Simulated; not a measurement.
Mn3PdN: convergence with smearing width

Crystal: Mn3PdN.

```
Pd Mn N
1.0
     3.97900    0.00000    0.00000
     0.00000    3.97900    0.00000
     0.00000    0.00000    3.97900
Pd Mn N
1 3 1
Direct
  0.00000 0.00000 0.00000
  0.50000 0.50000 0.00000
  0.50000 0.00000 0.50000
  0.00000 0.50000 0.50000
  0.50000 0.50000 0.50000
```

| Property | Result |
| --- | --- |
| Program | unnamed code |
| Task | convergence study |
| Functional | r2SCAN |
| Potentials or basis | built-in PAW |
| Cutoff | 500 eV (not typed: the program's choice for these potentials) |
| k mesh | 6 × 6 × 6 |
| Occupations | gaussian, width 0.3 eV |
| Spin | collinear spin, ferromagnetic start |
| Starting moments | [0.0, 4.0, 4.0, 4.0, 0.0] μB |

These are the settings of the first run; the series varies smearing width, with any setting tied to it.

Hardware: 2 threads of Intel(R) Xeon(R) Platinum 8488C (Sapphire Rapids), on a shared host.

The values tried are 0.3 eV, 0.2 eV, 0.15 eV, 0.1 eV, 0.05 eV, 0.025 eV, 0.01 eV, 0.005 eV, loosest first. From which on does the pressure stay within 0.1 GPa of the tightest run that finished?

From 0.15 eV on.

```
smearing width  energy less the tightest run, at zero smearing (meV/atom)  pressure (GPa)  absolute moment (μB)  SCF cycles  CPU time (s)  peak memory (GiB)
        0.3 eV                                                      -0.43            1.65                 12.09          17            40               0.64
        0.2 eV                                                       0.38            1.38                 12.07          17            35               0.64
       0.15 eV                                                       0.52            1.26                 12.07          17            40               0.64
        0.1 eV                                                       0.32            1.19                 12.07          17            39               0.64
       0.05 eV                                                      -0.06            1.21                 12.08          16            37               0.63
      0.025 eV                                                      -0.03            1.20                 12.08          17            41               0.63
       0.01 eV                                                      -0.01            1.20                 12.08          17            41               0.64
      0.005 eV                                                       0.00            1.20                 12.08          17            40               0.64
```

Against the tightest run, the energy stays within 1 meV/atom from 0.3 eV on; the absolute moment stays within 0.02 μB from 0.3 eV on. Narrower smearing needs a denser k mesh, so at a fixed mesh the narrowest width isn't the most accurate. The tightest run that finished is the yardstick and may itself not be fully converged.

Caveat, for the tightest run too: the magnetic or orbital state may not be the lowest; only a ferromagnetic start was run, and an antiferromagnetic order may lie lower in energy; the PAW data sets come from PBE, with cores solved anew for the run's functional, which leaves a small shift of forces and pressure.
